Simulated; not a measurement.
**NbRu3: relaxation of cell and atoms with PBEsol**

NbRu3:

```
CELL_PARAMETERS angstrom
2.77506 0.00000 0.00000
-1.38753 2.40327 0.00000
0.00000 0.00000 9.01327
ATOMIC_POSITIONS crystal
Ru 0.33333 0.66667 0.23509
Ru 0.33333 0.66667 0.76491
Ru 0.00000 0.00000 0.00000
Nb 0.00000 0.00000 0.50000
```

The cell comes from a database or a generator and needn't be the stable form of this composition.

```json
{
  "Program": "unnamed code",
  "Task": "relaxation of cell and atoms",
  "Functional": "PBEsol",
  "Potentials or basis": "built-in PAW",
  "Cutoff": "420 eV (not typed: the program's choice for these potentials)",
  "k mesh": "11 × 11 × 3",
  "Occupations": "fermi-dirac, width 0.05 eV",
  "Spin": "no spin polarisation",
  "Target pressure (GPa)": "0"
}
```

```json
{
  "Relaxed volume": "14.34 Å³/atom",
  "Relaxed cell": "a = 2.728 Å, b = 2.728 Å, c = 8.901 Å, α = 90.00°, β = 90.00°, γ = 120.00°",
  "Space group after relaxing (to 0.05 Å)": "P-6m2 (No. 187)",
  "Energy gained by relaxing": "28.2 meV/atom",
  "Ionic steps": "7",
  "Pressure after relaxing": "0.0 GPa",
  "Band gap on the k mesh": "none (metal or under the smearing width)"
}
```

Step by step:
```
step  energy change (eV)  largest force (eV/Å)  volume (Å³)
   1              0.0000                0.2786        60.11
   2             -0.1098                0.1260        57.75
   3             -0.1132                0.0359        57.32
   4             -0.1134                0.0144        57.36
   5             -0.1134                0.0018        57.37
   6             -0.1134                0.0001        57.37
   7             -0.1127                0.0001        57.37
```

Final structure:
```xyz
4
Lattice="2.7281 0.0000 0.0000 -1.3640 2.3626 0.0000 0.0000 0.0000 8.9015" Properties=species:S:1:pos:R:3 pbc="T T T"
Ru    0.0000    1.5751    2.0830
Ru    0.0000    1.5751    6.8185
Ru    0.0000    0.0000    0.0000
Nb    0.0000    0.0000    4.4507
```

Levels at points of the mesh, in eV from the Fermi level:
| k point | band 27 | band 28 | band 29 | band 30 | band 31 | band 32 | band 33 | band 34 |
| --- | --- | --- | --- | --- | --- | --- | --- | --- |
| (0.00, 0.00, 0.00) | -2.00 | -2.00 | -1.71 | -0.91 | -0.91 | -0.15 | -0.15 | 1.06 |

Run time: 29 s on 2 threads of Arm Neoverse V1 (shared host), peak memory 0.36 GiB.

Caveat: the plane-wave basis is chosen anew once the cell has moved, so the energies of steps on either side of that aren't comparable; the PAW data sets come from PBE, with cores solved anew for the run's functional, which leaves a small shift of forces and pressure.
